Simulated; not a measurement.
Convergence of TiSi with the plane-wave cutoff

Method: DFT r2SCAN, scalar-relativistic, plane waves, PAW.

```
CELL_PARAMETERS angstrom
3.79895 0.00000 0.00000
0.00000 1.80670 2.13948
0.00000 -1.80670 2.13948
ATOMIC_POSITIONS crystal
Ti 0.00000 0.04484 0.04484
Si 0.50000 0.55666 0.55666
```

```
Γ-centred k-mesh               : 12×16×16
occupation rule                : Gaussian smearing, 0.1 eV
spin treatment                 : unpolarised
valence charge of the PAW sets : Ti 12, Si 4
```

The atoms are held and the plane-wave cutoff is swept. Energies are extrapolated to zero smearing and count from the reference run, 850 eV. The cell isn't necessarily relaxed at this level. Pressure is positive in compression and holds a correction for the finite cutoff (Pulay stress).

Times are rough; the reference took 47 s on 1 thread of Oxide Virtual Turin-like Processor (Zen 5) (shared host), peak memory 0.99 GiB.

```csv
cutoff (eV),ΔE (meV/atom),P (GPa),largest change of a force component (eV/Å),plane waves at Γ,wall time (s)
150,11741,-24.18,0.045,121,9.2
200,?,?,?,?,?
250,?,?,?,?,?
300,68.0,-2.23,0.003,337,15
350,8.87,-1.95,0.002,441,27
380,?,?,?,?,?
460,2.70,-1.94,0.000,657,30
500,2.07,-1.93,0.000,741,46
520,1.79,-1.92,0.000,787,26
600,?,?,?,?,?
700,0.47,-1.92,0.000,1231,38
850,0.00,-1.93,0.000,1645,47
```

Fill in the withheld rows.

The withheld rows:

```csv
cutoff (eV),ΔE (meV/atom),P (GPa),largest change of a force component (eV/Å),plane waves at Γ,wall time (s)
200,2746,2.12,0.043,193,15
250,483,-2.59,0.013,261,12
380,4.51,-1.94,0.001,491,17
600,0.97,-1.92,0.000,1005,45
```